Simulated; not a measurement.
Runs of the program on HfS2. It takes space group P-3m1 (No. 164, trigonal). The conventional cell has a = 3.640 Å, b = 3.640 Å, c = 6.056 Å, α = 90.00°, β = 90.00°, γ = 120.00°. Hf (site symmetry -3m) is surrounded by 6 S at 2.54 Å. S (site symmetry 3m) has 3 Hf at 2.54 Å as nearest neighbours. The cell is a database's computed one.

```csv
task,level,U,cell,cutoff (eV),points for each segment of the path,hubbard projectors,double counting,gap on the mesh (eV),pressure (GPa),relaxed volume (Å³/atom),largest force (eV/Å)
band structure,r2SCAN+U,Hf d U = 3 eV,as given,500,14,ortho-atomic (the default),fll (the default),2.04,(a),-,(b)
relaxation of cell and atoms,RPBE,-,relaxed,420,-,-,-,1.43,0.0,29.96,0.01
relaxation of cell and atoms,BLYP+D4,-,relaxed,420,-,-,-,0.98,0.0,22.31,-
relaxation of cell and atoms,LDA+U,Hf d U = 5 eV,relaxed,420,-,ortho-atomic (the default),fll (the default),1.65,0.0,22.28,-
```

Alike in all rows: potentials or basis built-in PAW; no spin polarisation; k mesh 8 × 8 × 5; smearing fermi-dirac 0.05 eV.

Question: Estimate the missing entries.

Answer: (a) 3.7; (b) 0.26.

Caveats: spin-orbit coupling is left out, which moves the levels of the heavy elements; the PAW data sets come from PBE, with cores solved anew for the run's functional, which leaves a small shift of forces and pressure; odd divisions of the mesh miss points on the zone boundary, where band edges often lie, so the gap on the mesh can be too wide (some runs); the plane-wave basis is chosen anew once the cell has moved, so the energies of steps on either side of that aren't comparable (some runs); the volume moved by over 15 % (some runs); this functional lacks dispersion, which binds the layers, so the pressure and a relaxed spacing across them are unreliable, and here the layers came unbound (some runs).

A k mesh can miss the band edges, and the runs leave out spin-orbit coupling on Hf.

Runs at the PBE level aren't shown here.

Wall time of the runs with 3 atoms in the input: BLYP+D4 cell relaxation, 11 s; LDA+U cell relaxation, 13 s; r2SCAN+U band structure, 14 s; RPBE cell relaxation, 23 s. They ran on 2 threads of Arm Neoverse V2. Launch command: `dft run input.yaml --threads 2 --pin off --max-ram 5120MiB --backend cpu --events-out ev --progress --plain --runs-dir out`. This isn't a like-for-like benchmark. The hosts were shared, and the program was a development build.
